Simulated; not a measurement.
Crystal: GdPd3.

```
Gd Pd
1.0
     4.08000    0.00000    0.00000
     0.00000    4.08000    0.00000
     0.00000    0.00000    4.08000
Gd Pd
1 3
Cartesian
  0.0000 0.0000 0.0000
  2.0400 2.0400 0.0000
  2.0400 0.0000 2.0400
  0.0000 2.0400 2.0400
```

| Quantity | Value |
| --- | --- |
| Program | unnamed code |
| Task | relaxation of cell and atoms |
| Functional | revPBE |
| Dispersion | D4 |
| Potentials or basis | built-in PAW |
| Cutoff | 420 eV (not typed: the program's choice for these potentials) |
| k mesh | 7 × 7 × 7 |
| Occupations | fermi-dirac, width 0.05 eV |
| Spin | collinear spin, ferromagnetic start |
| Starting moments | [7.0, 0.0, 0.0, 0.0] μB |

At the start: volume 16.98 Å³/atom.

Question: How do energy, volume and symmetry change on relaxing?

Answer: It ends after 4 steps and the volume is 17.35 Å³/atom (+2.2 %); space group Pm-3m (No. 221, to 0.05 Å); moment 7.04 μB per cell.

The path:
```csv
step,energy change (eV),largest force (eV/Å),volume (Å³)
1,0.0000,0.0000,67.92
2,-0.0127,0.0000,69.50
3,-0.0128,0.0000,69.40
4,-0.0133,0.0000,69.40
```

Final structure:
```
Gd Pd
1.0
     4.10947    0.00000    0.00000
     0.00000    4.10947    0.00000
     0.00000    0.00000    4.10947
Gd Pd
1 3
Direct
  0.00000 0.00000 0.00000
  0.50000 0.50000 0.00000
  0.50000 0.00000 0.50000
  0.00000 0.50000 0.50000
```

Caveat: the plane-wave basis is chosen anew once the cell has moved, so the energies of steps on either side of that aren't comparable; without U or exact exchange the f levels are misplaced, which can shift volumes; pairwise dispersion overbinds metals, which lowers pressure and volume; the PAW data sets come from PBE, with cores solved anew for the run's functional, which leaves a small shift of forces and pressure.

The revPBE+D4 cell relaxation behind this (4 atoms in its input) took 15 s of wall time on 2 threads of AMD EPYC 7R13 (Zen 3), with a peak memory of 0.51 GiB. The command was `dft run input.yaml --threads 2 --pin off --max-ram 5632MiB --backend cpu --events-out ev --progress --plain --runs-dir out`. The host was shared, so the time is rough. The program was a development build.
